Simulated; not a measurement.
**YSi2Ir2: do energies and stresses tell the same story?**

These are results of DFT PBE, scalar-relativistic, plane waves, PAW, not measurements.

Cutoff 420 eV; k points 12×12×12 on the computed 5-atom cell (Γ-centred); Gaussian smearing, width 0.10 eV; no spin polarisation.

Relaxed cell: I4/mmm, a = 4.078 Å, b = 4.078 Å, c = 9.987 Å, α = 90.00°, β = 90.00°, γ = 90.00°, 5 atoms in the primitive cell. Whether it is the stable form of this composition wasn't checked.

Energies at zero smearing and pressures from the stress tensor, at volumes with shape and atoms relaxed:
| V (Å³/atom) | E − E(first) (meV/atom) | P (GPa) |
| --- | --- | --- |
| 14.617 | 0.00 | 30.41 |
| 15.115 | -79.16 | 20.77 |
| 15.614 | -130.74 | 12.63 |
| 16.112 | -159.04 | 5.77 |
| 16.610 | -167.72 | -0.01 |
| 17.109 | -159.96 | -4.82 |
| 17.607 | -138.56 | -8.81 |
| 18.271 | -92.97 | -13.02 |

Task: Check P = −dE/dV between neighbouring volumes, and get the bulk modulus from the pressures alone.

Result: With 1 eV/Å³ = 160.2 GPa:
| middle V (Å³/atom) | −ΔE/ΔV (GPa) | mean P (GPa) |
| --- | --- | --- |
| 14.866 | 25.451 | 25.589 |
| 15.365 | 16.586 | 16.698 |
| 15.863 | 9.099 | 9.199 |
| 16.361 | 2.790 | 2.882 |
| 16.860 | -2.495 | -2.411 |
| 17.358 | -6.880 | -6.812 |
| 17.939 | -10.993 | -10.912 |

The two differ by 0.14 GPa at most. The mean of two end pressures misses the average over a step by about ΔV² P″/12, up to 0.13 GPa here; with that taken off 0.02 GPa remains. Around V = 16.610 Å³/atom, the two neighbours give B = −V ΔP/ΔV = 16.610 × 10.59 / 0.997 = 176.4 GPa, against B0 = 174.3 GPa from the Birch–Murnaghan fit of the energies.

Spin–orbit coupling is left out, which can shift energies with elements as heavy as these.

Wall time of the runs with 5 atoms in the input, where recorded: PBE fixed-volume relaxation (7 runs), 50 to 63 s each on one thread (processor not recorded); PBE cell relaxation, 1.9 min on one thread of Arm Neoverse V1; PBE single point, 2.4 min on one thread of Arm Neoverse V1. Launch command: `dft run input.yaml --threads 1 --pin off --max-ram 2560MiB --backend cpu --events-out ev --progress --plain --runs-dir out`. This isn't a like-for-like benchmark. Some hosts were shared with other jobs. The program was a development build.
